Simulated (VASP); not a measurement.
Input of a VASP 6.6.1 run:

INCAR

```
PREC = Accurate ; ENCUT = 520
EDIFF = 1E-7 ; ISMEAR = 0
SIGMA = 0.02 ; LREAL = F
LASPH = T ; NELM = 100
ALGO = Fast ; ISIF = 2
LWAVE = F ; LCHARG = F
MAGMOM = 0 0 0 0 0 0 0 0 0 ; LORBIT = 11
LSORBIT = T ; GGA_COMPAT = F
GGA = CA ; KPAR = 2
```

File KPOINTS:

```
Automatic mesh
0
Gamma
  6 6 6
```

POSCAR

```
Mg2Ge
1.0
    0.0000000000      3.1890000000      3.1890000000
    3.1890000000      0.0000000000      3.1890000000
    3.1890000000      3.1890000000      0.0000000000
Ge Mg
1 2
Direct
    0.0000000000      0.0000000000      0.0000000000
    0.7500000000      0.7500000000      0.7500000000
    0.2500000000      0.2500000000      0.2500000000
```

Contents of KPOINTS_OPT:

```
path GXWKGLUWLK,UX
15
line-mode
reciprocal
 0.0000000000  0.0000000000  0.0000000000  G
 0.5000000000  0.0000000000  0.5000000000  X

 0.5000000000  0.0000000000  0.5000000000  X
 0.5000000000  0.2500000000  0.7500000000  W

 0.5000000000  0.2500000000  0.7500000000  W
 0.3750000000  0.3750000000  0.7500000000  K

 0.3750000000  0.3750000000  0.7500000000  K
 0.0000000000  0.0000000000  0.0000000000  G

 0.0000000000  0.0000000000  0.0000000000  G
 0.5000000000  0.5000000000  0.5000000000  L

 0.5000000000  0.5000000000  0.5000000000  L
 0.6250000000  0.2500000000  0.6250000000  U

 0.6250000000  0.2500000000  0.6250000000  U
 0.5000000000  0.2500000000  0.7500000000  W

 0.5000000000  0.2500000000  0.7500000000  W
 0.5000000000  0.5000000000  0.5000000000  L

 0.5000000000  0.5000000000  0.5000000000  L
 0.3750000000  0.3750000000  0.7500000000  K

 0.6250000000  0.2500000000  0.6250000000  U
 0.5000000000  0.0000000000  0.5000000000  X
```

Potentials or basis: VASP PAW LDA potentials, release 64 (Ge_d, Mg).

Launch:

```sh
$ cat potpaw_LDA.64/Ge_d/POTCAR potpaw_LDA.64/Mg/POTCAR > POTCAR
$ mpirun -np 2 vasp_ncl > vasp.out
```

(1) What does it give for the pressure?

Answers

(1) -2.7 GPa.

The LDA band structure with spin-orbit coupling behind this (3 atoms in its input) took 4.1 min on 2 MPI ranks of AMD EPYC 7R13 (Zen 3). The host was shared, so the time is rough.
